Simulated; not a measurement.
# NbH2: the change of phonon entropy with temperature

All results are calculated. Harmonic vibrational free energy, entropy and heat capacity at constant volume, per atom, from the force constants of a q mesh, imaginary modes left out; plane waves with PAW datasets, Gamma-centred k mesh.

Structure of every row (space group Fm-3m, No. 225):
```
NbH2
1.0
      0.0000     2.2661     2.2661
      2.2661     0.0000     2.2661
      2.2661     2.2661     0.0000
Nb H
1 2
Direct
  0.00000 0.00000 0.00000
  0.25000 0.25000 0.25000
  0.75000 0.75000 0.75000
```

Settings of every row: functional PBE; dispersion none; spin none; wave cutoff 420 eV; k mesh 16x16x16; occupations fermi dirac; smearing width 0.15 eV; volume over rest 0.98; phonon method linear response; q mesh 4x4x4.

Limits: metal sensitive to the k mesh.

| row | temperature (K) | phonon entropy (kB/atom) | phonon free energy (meV/atom) | phonon heat capacity (kB/atom) |
| --- | --- | --- | --- | --- |
| 1 | 200 | 0.964 | 157.3 | 0.916 |
| 2 | 300 | 1.374 | 147.2 | 1.136 |
| 3 | 400 | 1.741 | 133.8 | 1.439 |
| 4 | 500 | ? | ? | ? |
| 5 | 600 | 2.434 | 97.7 | 1.984 |
| 6 | 700 | 2.755 | 75.4 | 2.178 |
| 7 | 800 | 3.056 | 50.3 | 2.328 |
| 8 | 900 | 3.337 | 22.7 | 2.444 |
| 9 | 1000 | 3.6 | -7.2 | 2.534 |

Question: what phonon entropy should row 4 give?

Worked fit of phonon entropy. Entropy rises as the heat capacity times the change of ln T, so take t = ln(T / 300 K). The shown rows have t = -0.4055, 0, 0.2877, 0.6931, 0.8473, 0.9808, 1.0986, 1.204. Least squares give phonon entropy = 1.3564 + 1.17717 × t + 0.5668 × t² kB/atom; a straight line predicts inner rows, each left out in turn, worse (root mean square 0.13 against 0.013 kB/atom). The rows lie off it by -0.008, 0.018, -0.001, -0.011, -0.006, 0.000, 0.003, 0.005 (root mean square 0.0085 kB/atom). The slope at t = 0, 1.18 kB/atom, estimates the heat capacity at 300 K. The withheld row has t = 0.5108, so the fit gives 1.3564 + 1.17717 × (0.5108) + 0.5668 × (0.5108)² = 2.106 kB/atom.

The calculation gave 2.095 kB/atom. The fit lies 0.011 kB/atom (0.42 % of the column's range) above it; its largest miss of a shown row is 0.018 kB/atom.

The other values of row 4: phonon free energy 117.3 meV/atom; phonon heat capacity 1.736 kB/atom.

The PBE phonon run behind this took 6.4 min of wall time on 2 threads (processor not recorded). The program was a development build.
